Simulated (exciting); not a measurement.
Here is an exciting sodium calculation.

File input.xml:

```xml
<input>
  <title>ZrS</title>
  <structure speciespath="./" tshift="false">
    <crystal scale="1">
      <basevect>0.000000000000 4.960531077143 4.960531077143</basevect>
      <basevect>4.960531077143 0.000000000000 4.960531077143</basevect>
      <basevect>4.960531077143 4.960531077143 0.000000000000</basevect>
    </crystal>
    <species speciesfile="Zr.xml" rmt="2.29">
      <atom coord="0.000000000000 0.000000000000 0.000000000000"/>
    </species>
    <species speciesfile="S.xml" rmt="1.9">
      <atom coord="0.500000000000 0.500000000000 0.500000000000"/>
    </species>
  </structure>
  <groundstate do="fromscratch" ngridk="9 9 9" rgkmax="7" gmaxvr="14" lmaxapw="10" lmaxmat="10" lmaxvr="8" xctype="GGA_PBE" stype="Fermi Dirac" swidth="0.00183747" nempty="14" ValenceRelativity="iora*" epsengy="1e-06" epspot="1e-06" maxscl="80" tforce="true" outputlevel="normal"/>
</input>
```

Potentials or basis: all-electron LAPW+lo, shipped species files, valence relativity iora*.

Run with:

```bash
$ OMP_NUM_THREADS=1 exciting_smp
```

Q: Estimate the band gap on the k mesh.

A: None (metal or under the smearing width).

Run time: the PBE single point behind this (2 atoms in its input) took 33 s on one thread of AMD EPYC 9R45 (Zen 5). The host was shared with other jobs, which can slow a run.
